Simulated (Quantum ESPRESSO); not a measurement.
## MnI2 in Quantum ESPRESSO: the effect of functional

MnI2:

```
I Mn
1.0
     4.16000    0.00000    0.00000
    -2.08000    3.60267    0.00000
     0.00000    0.00000    6.82000
I Mn
2 1
Direct
  0.66667 0.33333 0.75000
  0.33333 0.66667 0.25000
  0.00000 0.00000 0.00000
```

Alike in all runs:

```yaml
Program: Quantum ESPRESSO 7.5
Task: dielectric tensor
Cutoff: 612 eV
Density_cutoff: 4898 eV
k_mesh: 4 × 4 × 2, shifted
Occupations: fermi-dirac, width 0.05 eV
Spin: collinear spin, ferromagnetic start
Starting_moments: "[0.0, 0.0, 4.0] μB"
```

```csv
functional,potentials or basis,pressure (GPa),largest force (eV/Å),dielectric constant (mean)
LDA,GBRV 1.5 LDA,-3.9,0.66,6.34
PBEsol,GBRV 1.5 PBEsol,?,?,?
WC,GBRV 1.5 PBE,-2.2,0.50,6.06
BLYP,GBRV 1.5 PBE,2.0,0.21,5.87
```

Task: What does the run with functional PBEsol give?

Result: Pressure -2.4 GPa; largest force 0.53 eV/Å; dielectric constant 6.07 mean.

Caveats: all runs use coarse meshes; the cell's inner coordinates are idealised or old, which leaves forces on the atoms; this functional lacks dispersion, which binds the layers, so the pressure and a relaxed spacing across them are unreliable (some runs); the potentials were made for another functional, which shifts forces and pressure (some runs); the cell is more than 3 GPa from zero pressure, which shifts response properties (some runs).

Runs at the PBE level aren't shown here.

Run times: 4 timed runs behind this (inputs of 3 atoms) needed 14 to 16 min of wall time each, on one thread of Intel Xeon at 2.5 GHz (Skylake/Cascade Lake). The hosts were shared, so the times are rough.
